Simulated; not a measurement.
**How NbRu₃ stores the work of compression**

These are results of an electronic-structure code, DFT PBEsol, scalar-relativistic, plane waves, PAW, not measurements. Settings: 420 eV cutoff, 12×12×12 k-mesh, Gaussian smearing of 0.10 eV, no spin polarisation.

The relaxed crystal:

```
CELL_PARAMETERS angstrom
3.85113 0.00000 0.00000
0.00000 3.85113 0.00000
0.00000 0.00000 3.85113
ATOMIC_POSITIONS crystal
Nb 0.00000 0.00000 0.00000
Ru 0.00000 0.50000 0.50000
Ru 0.50000 0.00000 0.50000
Ru 0.50000 0.50000 0.00000
```

Cell and atoms were relaxed at each target pressure within the start's symmetry (Pm-3m), at zero temperature; other phases can be more stable under pressure. H = E + PV with P the target; E is the free energy at the smearing used, whose derivative the pressure is, per atom and counted from zero pressure.

```
P (GPa) V (Å³/atom) E − E0 (meV) H − H0 (meV)
      0       14.279           0.0           0.0
      3       14.139           1.3         266.0
      8       13.918           8.8         703.8
     15       13.639          28.7        1305.7
     30       13.126         100.0        2557.8
     60       12.332         319.2        4937.3
```

Q: Thermodynamics gives dH/dP = V along a relaxed path. Integrate V over P by the trapezoid rule and compare with the computed enthalpies.

A: With 1 eV/Å³ = 160.22 GPa, each step adds the mean volume times ΔP / 160.22:
```csv
P (GPa),∫V dP (meV),H − H0 (meV),difference (meV)
3,266.1,266.0,0.0
8,703.9,703.8,0.1
15,1305.9,1305.7,0.2
30,2558.8,2557.8,1.0
60,4942.2,4937.3,4.9
```

V(P) curves upward, so the trapezoid rule runs high; integrating a smooth curve through the same points (P as a polynomial of degree 4 in ln V) puts that excess at about 4.8 meV at 60 GPa, against the 4.9 meV found.

Q: At 60 GPa, how much of the enthalpy change is stored energy and how much is the PV term?

A: E rises by 319 meV/atom and PV is 60 × 12.332 / 160.22 = 4618 meV/atom, so PV makes 94 % of ΔH. So between rival structures at high pressure a small difference in volume can outweigh the difference in energy: 1 % of this volume is worth 46.2 meV/atom at this pressure.

Q: What bulk modulus do the lowest pressures give?

A: From the pressures that the runs reached, -3.00 GPa (14.429 Å³) and 2.99 GPa (14.139 Å³), B = −ΔP/Δln V = 5.99 / 0.0203 = 295 GPa, a mean over that range.

Timing: 7 of the runs behind this (inputs of 4 atoms) took 35 to 54 s of wall time each (median 41 s), on one thread of Arm Neoverse V1 or Arm Neoverse V2. Among them: PBEsol cell relaxation, 43 s. Launch command: `dft run input.yaml --threads 1 --pin off --max-ram 2560MiB --backend cpu --events-out ev --progress --plain --runs-dir out`. The hosts were shared, and the program was a development build.
